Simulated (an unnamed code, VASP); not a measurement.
# Cross-check of YMn6Sn6 between VASP and the unnamed code, part 2 of 2

One calculation is typed for both programs; each brings its own data sets. How far apart do they land? The two relaxations start from unlike cells of this crystal (the structure described is the unnamed code's start), so only their ends are compared.

VASP 6.6.1 and the unnamed code.

So far: The starting structure; the unnamed code: relaxation of cell and atoms, PBEsol.

### 3. VASP: relaxation of cell and atoms, PBEsol

Level of this step: PBEsol, spin-polarised from an antiferromagnetic start; plane waves and PAW (Y_sv, Mn_pv, Sn_d) (VASP).

Its own start cell and the same functional, mesh and smearing now go to VASP, with its own data sets.

Lines of VASP's logs that name or quote its potential files are left out.

File INCAR:

```
SYSTEM = YMn6Sn6
PREC = Accurate
ENCUT = 500
EDIFF = 1E-07
NELM = 200
ISMEAR = 0
SIGMA = 0.1
LREAL = .FALSE.
ALGO = Normal
GGA = PS
NBANDS = 113
ISPIN = 2
MAGMOM = 0 2.33 -2.33 -2.33 -2.33 2.33 2.33 0 0 -0 -0 0.07 -0.07
LASPH = .TRUE.
LMAXMIX = 4
LORBIT = 11
LWAVE = .FALSE.
LCHARG = .FALSE.
ISIF = 3
IBRION = 2
NSW = 80
EDIFFG = -0.005
GGA_COMPAT = .FALSE.
NELMIN = 4
KPAR = 4
```

File POSCAR:

```
YMn6Sn6
1.0
    5.3997712053      0.0000000289      0.0000000000
   -2.6998860523      4.6763391416      0.0000000000
    0.0000000000      0.0000000000      8.8232281619
Y Mn Sn
1 6 6
Direct
    0.0000000000      0.0000000000      0.0000000000
    0.5000000000      0.0000000000      0.7524725653
    0.0000000000      0.5000000000      0.2475274347
    0.5000000000      0.0000000000      0.2475274347
    0.5000000000      0.5000000000      0.2475274347
    0.5000000000      0.5000000000      0.7524725653
    0.0000000000      0.5000000000      0.7524725653
    0.3333333333      0.6666666667      0.5000000000
    0.6666666667      0.3333333333      0.5000000000
    0.3333333333      0.6666666667      0.0000000000
    0.6666666667      0.3333333333      0.0000000000
    0.0000000000      0.0000000000      0.3360803654
    0.0000000000      0.0000000000      0.6639196346
```

File KPOINTS:

```
Automatic mesh
0
Gamma
6 6 4
0 0 0
```

PAW data sets: Y_sv, Mn_pv and Sn_d (PBE family, release 64).

Run with:

```bash
$ mpirun -np 4 vasp_std
```

Numbers of over 12 decimals in the logs are rounded to 6 here.

What it wrote:

```text
[banner, memory and clock lines left out]
running    4 mpi-ranks, on    1 nodes
 distrk:  each k-point on    1 cores,    4 groups
 distr:  one band on    1 cores,    1 groups

 POSCAR found type information on POSCAR Y MnSn
 POSCAR found :  3 types and      13 ions
|                                                                             |
|               ----> ADVICE to this user running VASP <----                  |
|                                                                             |
|     You enforced a specific xc type in the INCAR file but a different       |
|     [... a line on the potential file left out ...]
|     I HOPE YOU KNOW WHAT YOU ARE DOING!                                     |
|                                                                             |

 LDA part: xc-table for (Slater+PW92), standard interpolation
 POSCAR, INCAR and KPOINTS ok, starting setup
 FFT: planning ... GRIDC
 FFT: planning ... GRID_SOFT
 FFT: planning ... GRID
 WAVECAR not read
 entering main loop
       N       E                     dE             d eps       ncg     rms          rms(c)
DAV:   1     0.239192176617E+04    0.23919E+04   -0.80161E+04  9797   0.240E+03
DAV:   2     0.340084600785E+03   -0.20518E+04   -0.19746E+04  9492   0.728E+02
DAV:   3    -0.632070742061E+02   -0.40329E+03   -0.37459E+03  9526   0.268E+02
DAV:   4    -0.997040625391E+02   -0.36497E+02   -0.35226E+02 11537   0.831E+01
DAV:   5    -0.101380754178E+03   -0.16767E+01   -0.16625E+01 13567   0.168E+01    0.471E+01
DAV:   6    -0.109185973646E+03   -0.78052E+01   -0.11480E+02 11380   0.510E+01    0.420E+01
DAV:   7    -0.941063724605E+02    0.15080E+02   -0.75112E+01 10373   0.453E+01    0.230E+01
DAV:   8    -0.927019799186E+02    0.14044E+01   -0.78455E+00 11039   0.111E+01    0.136E+01
DAV:   9    -0.924750569203E+02    0.22692E+00   -0.10129E+00 11934   0.401E+00    0.828E+00
DAV:  10    -0.924873253574E+02   -0.12268E-01   -0.22486E-01 12253   0.249E+00    0.299E+00
DAV:  11    -0.925024250313E+02   -0.15100E-01   -0.68541E-02 11525   0.139E+00    0.836E-01
DAV:  12    -0.925087460677E+02   -0.63210E-02   -0.18119E-02 11071   0.479E-01    0.405E-01
DAV:  13    -0.925096792831E+02   -0.93322E-03   -0.21039E-03 11540   0.215E-01    0.213E-01
DAV:  14    -0.925099262918E+02   -0.24701E-03   -0.12574E-03 11430   0.186E-01    0.109E-01
DAV:  15    -0.925099366488E+02   -0.10357E-04   -0.32197E-04 10493   0.872E-02    0.840E-02
DAV:  16    -0.925099303445E+02    0.63043E-05   -0.25528E-05 12934   0.263E-02    0.560E-02
DAV:  17    -0.925099268906E+02    0.34538E-05   -0.11107E-05 12170   0.173E-02    0.224E-02
DAV:  18    -0.925099264714E+02    0.41920E-06   -0.31622E-06 10584   0.858E-03    0.682E-03
DAV:  19    -0.925099264875E+02   -0.16087E-07   -0.33579E-07  8590   0.243E-03
   1 F= -.92509926E+02 E0= -.92489571E+02  d E =-.925099E+02  mag=    -0.0000
 curvature:   0.00 expect dE= 0.000E+00 dE for cont linesearch  0.000E+00
 trial: gam= 0.00000 g(F)=  0.263E-06 g(S)=  0.678E-04 ort = 0.000E+00 (trialstep = 0.100E+01)
 search vector abs. value=  0.681E-04
 bond charge predicted
       N       E                     dE             d eps       ncg     rms          rms(c)
DAV:   1    -0.925126063587E+02   -0.26799E-02   -0.36085E-02 10299   0.128E+00    0.489E-01
DAV:   2    -0.925139653819E+02   -0.13590E-02   -0.24532E-02 10436   0.872E-01    0.624E-01
DAV:   3    -0.925100334672E+02    0.39319E-02   -0.81101E-03 10475   0.533E-01    0.961E-02
DAV:   4    -0.925099690238E+02    0.64443E-04   -0.67002E-04 10997   0.102E-01    0.637E-02
DAV:   5    -0.925099401133E+02    0.28911E-04   -0.10553E-04 12429   0.497E-02    0.360E-02
DAV:   6    -0.925099408964E+02   -0.78310E-06   -0.98528E-06 10867   0.156E-02    0.281E-02
DAV:   7    -0.925099404518E+02    0.44461E-06   -0.42585E-06 12823   0.998E-03    0.626E-03
DAV:   8    -0.925099409412E+02   -0.48945E-06   -0.10203E-06 10382   0.431E-03    0.243E-03
DAV:   9    -0.925099410253E+02   -0.84008E-07   -0.33550E-08  5877   0.116E-03
   2 F= -.92509941E+02 E0= -.92489541E+02  d E =-.145377E-04  mag=    -0.0000
 trial-energy change:   -0.000015  1 .order   -0.000011   -0.000068    0.000046
 step:   0.6393(harm=  0.5951)  dis= 0.00005  next Energy=   -92.509949 (dE=-0.227E-04)
 reached required accuracy - stopping structural energy minimisation
```

OUTCAR, selected parts (step 3):

```text
ion  position               nearest neighbor table
   1  0.000  0.000  0.000-  12 2.97  13 2.97  11 3.12  10 3.12  11 3.12  10 3.12  10 3.12  11 3.12
                             5 3.47   6 3.47   5 3.47   6 3.47   4 3.47   4 3.47   2 3.47   2 3.47
   2  0.500  0.000  0.752-  10 2.68  11 2.68   7 2.70   7 2.70   6 2.70   6 2.70   8 2.72   9 2.72
                            13 2.81  13 2.81   1 3.47   1 3.47
   3  0.000  0.500  0.248-  10 2.68  11 2.68   4 2.70   4 2.70   5 2.70   5 2.70   8 2.72   9 2.72
                            12 2.81  12 2.81   1 3.47   1 3.47
   4  0.500  0.000  0.248-  10 2.68  11 2.68   3 2.70   3 2.70   5 2.70   5 2.70   8 2.72   9 2.72
                            12 2.81  12 2.81   1 3.47   1 3.47
   5  0.500  0.500  0.248-  10 2.68  11 2.68   3 2.70   3 2.70   4 2.70   4 2.70   8 2.72   9 2.72
                            12 2.81  12 2.81   1 3.47   1 3.47
   6  0.500  0.500  0.752-  10 2.68  11 2.68   7 2.70   7 2.70   2 2.70   2 2.70   8 2.72   9 2.72
                            13 2.81  13 2.81   1 3.47   1 3.47
   7  0.000  0.500  0.752-  10 2.68  11 2.68   2 2.70   2 2.70   6 2.70   6 2.70   8 2.72   9 2.72
                            13 2.81  13 2.81   1 3.47   1 3.47
   8  0.333  0.667  0.500-   3 2.72   7 2.72   4 2.72   2 2.72   6 2.72   5 2.72   9 3.12   9 3.12
                             9 3.12  13 3.44  12 3.44  13 3.44  12 3.44  13 3.44  12 3.44
   9  0.667  0.333  0.500-   3 2.72   7 2.72   4 2.72   2 2.72   6 2.72   5 2.72   8 3.12   8 3.12
                             8 3.12  12 3.44  13 3.44  12 3.44  13 3.44  13 3.44  12 3.44
  10  0.333  0.667  0.000-   3 2.68   7 2.68   4 2.68   2 2.68   6 2.68   5 2.68  11 3.12   1 3.12
                            11 3.12   1 3.12   1 3.12  11 3.12
  11  0.667  0.333  0.000-   3 2.68   7 2.68   4 2.68   2 2.68   6 2.68   5 2.68  10 3.12   1 3.12
                            10 3.12   1 3.12   1 3.12  10 3.12
  12  0.000  0.000  0.336-   5 2.81   5 2.81   4 2.81   4 2.81   3 2.81   3 2.81  13 2.89   1 2.97
                             8 3.44   9 3.44   9 3.44   8 3.44   8 3.44   9 3.44
  13  0.000  0.000  0.664-   6 2.81   6 2.81   2 2.81   2 2.81   7 2.81   7 2.81  12 2.89   1 2.97
                             8 3.44   9 3.44   9 3.44   8 3.44   8 3.44   9 3.44

  LATTYP: Found a hexagonal cell.
 ALAT       =     5.3997712053
 C/A-ratio  =     1.6340003727

 Subroutine GETGRP returns: Found 24 space group operations
 (whereof 24 operations were pure point group operations)

The static configuration has the point symmetry D_6h.

 Found     21 irreducible k-points:

   k-points           NKPTS =     21   k-points in BZ     NKDIM =     21   number of bands    NBANDS=    113

   dimension x,y,z NGX =    40 NGY =   40 NGZ =   64
   dimension x,y,z NGXF=    80 NGYF=   80 NGZF=  128

   ENCUT  =  500.0 eV  36.75 Ry    6.06 a.u.   9.85  9.85 16.09*2*pi/ulx,y,z

   NELECT =     173.0000    total number of electrons

 k-points in reciprocal lattice and weights: Automatic mesh
   0.00000000  0.00000000  0.00000000       0.007
   0.16666667  0.00000000  0.00000000       0.042
   0.33333333  0.00000000  0.00000000       0.042
   0.50000000  0.00000000  0.00000000       0.021
   0.16666667  0.16666667  0.00000000       0.042
   0.33333333  0.16666667  0.00000000       0.083
   0.33333333  0.33333333  0.00000000       0.014
   0.00000000  0.00000000  0.25000000       0.014
   0.16666667  0.00000000  0.25000000       0.083
[...]
0.33333333  0.16666667  0.50000000       0.083
   0.33333333  0.33333333  0.50000000       0.014

 average (electrostatic) potential at core
       1 -30.4390       2 -64.3937       3 -64.3937       4 -64.3937       5 -64.3937
       6 -64.3937       7 -64.3937       8 -96.9048       9 -96.9048      10 -96.7226
      11 -96.7226      12 -96.6523      13 -96.6523

 E-fermi :   9.5752

 spin component 1
 k-point     1 :       0.0000    0.0000    0.0000
  band No.  band energies     occupation
    ...
     84       8.7794      1.00000
     85       8.8715      1.00000
     86       8.8715      1.00000
     87       9.3097      0.99991
     88       9.3097      0.99991
     89      10.2132      0.00000
     90      10.3197      0.00000
     91      11.0599      0.00000
     92      11.0629      0.00000
     93      11.1544      0.00000
    ...

 k-point     2 :       0.1667    0.0000    0.0000
  band No.  band energies     occupation
    ...
     84       8.9109      1.00000
     85       9.0229      1.00000
     86       9.0446      1.00000
     87       9.3306      0.99973
     88       9.3376      0.99961
     89      10.2355      0.00000
     90      10.4673      0.00000
     91      10.9522      0.00000
     92      11.0810      0.00000
     93      11.1153      0.00000
    ...

 k-point     3 :       0.3333    0.0000    0.0000
  band No.  band energies     occupation
    ...
     84       9.1774      1.00000
     85       9.2508      1.00000
     86       9.3307      0.99973
     87       9.4068      0.99139
     88       9.5050      0.83971
     89      10.3785      0.00000
     90      10.4103      0.00000
     91      10.5602      0.00000
     92      10.8801      0.00000
     93      11.1178      0.00000
    ...

 k-point     4 :       0.5000    0.0000    0.0000
  band No.  band energies     occupation
    ...
     82       8.9409      1.00000
     83       9.2448      1.00000
     84       9.2525      1.00000
     85       9.2783      0.99999
     86       9.4440      0.96827
     87       9.7566      0.00517
     88       9.7944      0.00097
     89      10.0570      0.00000
     90      10.2649      0.00000
     91      10.5967      0.00000
    ...

 k-point     5 :       0.1667    0.1667    0.0000
  band No.  band energies     occupation
    ...
     84       9.1350      1.00000
     85       9.1445      1.00000
     86       9.2541      1.00000
     87       9.3825      0.99679
     88       9.4152      0.98816
     89      10.3092      0.00000
     90      10.4595      0.00000
     91      10.7552      0.00000
     92      10.9827      0.00000
     93      11.0242      0.00000
    ...

 k-point     6 :       0.3333    0.1667    0.0000
  band No.  band energies     occupation
    ...
     82       8.9856      1.00000
     83       9.0718      1.00000
     84       9.2257      1.00000
     85       9.3395      0.99957
     86       9.4147      0.98841
     87       9.5757      0.49720
     88       9.7220      0.01894
     89      10.1199      0.00000
     90      10.2597      0.00000
     91      10.7601      0.00000
    ...

  Total        0.0502527      0.0502527      0.0595170     -0.0000000      0.0000000     -0.0000000
  in kB        0.3616918      0.3616919      0.4283708     -0.0000000      0.0000000     -0.0000000
  external PRESSURE =       0.3839182 kB  Pullay stress =       0.0000000 kB

  energy-cutoff  :      500.00
  volume of cell :      222.60
      direct lattice vectors                 reciprocal lattice vectors
     5.398221973  0.000000029 -0.000000000     0.185246180  0.106951947 -0.000000000
    -2.699111436  4.674997467  0.000000000    -0.000000001  0.213903859  0.000000000
     0.000000000  0.000000000  8.820624690     0.000000000 -0.000000000  0.113370655

 POSITION                                       TOTAL-FORCE (eV/Angst)
 -----------------------------------------------------------------------------------
     -2.69911      4.67500      0.00000         0.000000     -0.000000      0.000000
     -0.00000      4.67500      6.63729        -0.000000      0.000000      0.000074
     -1.34956      2.33750      2.18333         0.000000      0.000000     -0.000074
      2.69911      0.00000      2.18333        -0.000000     -0.000000     -0.000074
      1.34956      2.33750      2.18333         0.000000     -0.000000     -0.000074
      1.34956      2.33750      6.63729        -0.000000      0.000000      0.000074
     -1.34956      2.33750      6.63729         0.000000     -0.000000      0.000074
     -0.00000      3.11666      4.41031         0.000000      0.000000     -0.000000
      2.69911      1.55833      4.41031        -0.000000     -0.000000      0.000000
     -0.00000      3.11666      8.82062         0.000000     -0.000000     -0.000000
      2.69911      1.55833     -0.00000        -0.000000      0.000000      0.000000
      2.69911      4.67500      2.96451         0.000000      0.000000      0.000431
      5.39822      0.00000      5.85611        -0.000000     -0.000000     -0.000431
 -----------------------------------------------------------------------------------
    total drift:                               -0.000000     -0.000000     -0.000000

  FREE ENERGIE OF THE ION-ELECTRON SYSTEM (eV)
  ---------------------------------------------------
  free  energy   TOTEN  =       -92.5099410253 eV

  energy  without entropy=      -92.4691401887  energy(sigma->0) =      -92.48954061

 reached required accuracy - stopping structural energy minimisation

 total charge
# of ion       s       p       d       f       tot
--------------------------------------------------
    1        2.181   6.380   1.134   0.037   9.732
    2        0.295   6.275   5.146   0.000  11.716
    3        0.295   6.275   5.146   0.000  11.716
    4        0.295   6.275   5.146   0.000  11.716
    5        0.295   6.275   5.146   0.000  11.716
    6        0.295   6.275   5.146   0.000  11.716
    7        0.295   6.275   5.146   0.000  11.716
    8        1.147   1.241  10.052   0.000  12.440
    9        1.147   1.241  10.052   0.000  12.440
   10        1.121   1.402  10.061   0.000  12.584
   11        1.121   1.402  10.061   0.000  12.584
   12        1.137   1.271  10.026   0.000  12.433
   13        1.137   1.271  10.026   0.000  12.433
--------------------------------------------------
tot         10.761  51.856  92.286   0.037 154.941

 magnetization (x)
# of ion       s       p       d       f       tot
--------------------------------------------------
    1        0.000   0.000   0.000   0.000   0.000
    2        0.008   0.013   2.316   0.000   2.337
    3       -0.008  -0.013  -2.316   0.000  -2.337
    4       -0.008  -0.013  -2.316   0.000  -2.337
    5       -0.008  -0.013  -2.316   0.000  -2.337
    6        0.008   0.013   2.316   0.000   2.337
    7        0.008   0.013   2.316   0.000   2.337
    8        0.000   0.000   0.000   0.000   0.000
    9        0.000   0.000   0.000   0.000   0.000
   10        0.000   0.000   0.000   0.000   0.000
   11        0.000   0.000   0.000   0.000   0.000
   12        0.001   0.119  -0.011   0.000   0.108
   13       -0.001  -0.119   0.011   0.000  -0.108
--------------------------------------------------
tot          0.000   0.000   0.000   0.000   0.000

[... 1 further part left out ...]
```

CONTCAR:

```
YMn6Sn6
   1.00000000000000
     5.3982219732408989    0.0000000290323821   -0.0000000000000000
    -2.6991114360196145    4.6749974671130179    0.0000000000000000
     0.0000000000000000    0.0000000000000000    8.8206246897610399
  Y               Mn              Sn
     1     6     6
Direct
     0.0000000000000000    1.0000000000000000    0.0000000000000000
     0.5000000000000000    1.0000000000000000    0.7524742354895811
     0.0000000000000000    0.5000000000000000    0.2475257645104188
     0.5000000000000000    0.0000000000000000    0.2475257645104188
     0.5000000000000000    0.5000000000000000    0.2475257645104188
     0.5000000000000000    0.5000000000000000    0.7524742354895811
     0.0000000000000000    0.5000000000000000    0.7524742354895811
     0.3333333332999970    0.6666666667000030    0.5000000000000000
     0.6666666667000030    0.3333333332999970    0.5000000000000000
     0.3333333332999970    0.6666666667000030    1.0000000000000000
     0.6666666667000030    0.3333333332999970    0.0000000000000000
     1.0000000000000000    1.0000000000000000    0.3360889171825280
     1.0000000000000000    0.0000000000000000    0.6639110828174720
```

The run keeps the 24 symmetry operations of its start, so it cannot find a distortion of lower symmetry.

### 4. Side by side

Known differences besides the potentials themselves: VASP starts from the moments at which the unnamed code ended; the data sets hold 185 valence electrons in the unnamed code (on its default PAW (the set named soft_2) files) and 173 in VASP; the cutoff is 420 eV in the unnamed code and 500 eV in VASP; the unnamed code makes its cores anew for this functional, VASP keeps those of its PBE data sets; site moments are counted in spheres of each program's own size. Total energies have different zeros and are not compared.

Compared:

```csv
quantity,unnamed code,VASP,difference
volume (Å³),222.56,222.60,-0.02 %
"edge a after relaxation, in the typed setting (Å)",5.398,5.398,+0.00 %
"edge c after relaxation, in the typed setting (Å)",8.820,8.821,-0.01 %
moment on Mn2 (μB),2.33,2.34,-0.01
moment on Mn3 (μB),-2.33,-2.34,+0.01
moment on Mn4 (μB),-2.33,-2.34,+0.01
moment on Mn5 (μB),-2.33,-2.34,+0.01
moment on Mn7 (μB),2.33,2.34,-0.01
moment on Mn6 (μB),2.33,2.34,-0.01
moment on Sn13 (μB),-0.07,-0.11,+0.03
moment on Sn12 (μB),0.07,0.11,-0.03
```

### 5. Summary of results

```json
{"difference in volume (relaxation of cell and atoms, PBEsol)": "-0.017 %"}
```

In words: The difference in volume is -0.017 % (relaxation of cell and atoms, PBEsol), within the 1.2 % picked in this series as the mark of a large difference, as far as the stopping tolerances let one tell. The data sets hold unlike numbers of valence electrons (185 in the unnamed code and 173 in VASP), so part of the differences may come from the potentials. Such differences can come from data sets, numerical settings and the points named under the comparisons, not from the functional's error against experiment.

[Lines on the potential files, build, host, timing and source positions are cut from VASP's logs without a mark.]

[Logs are printed without paths, hosts, clocks, repeated set-up lines and the standing remarks that a program may print on its own settings, such as how far it seeks lower states.]

[Hosts, paths, dates, database ids (printed as entryN), source tags and the programs' standing remarks are cut or masked in the printed files.]

[VASP runs that did not converge can be left out without a line of their own.]
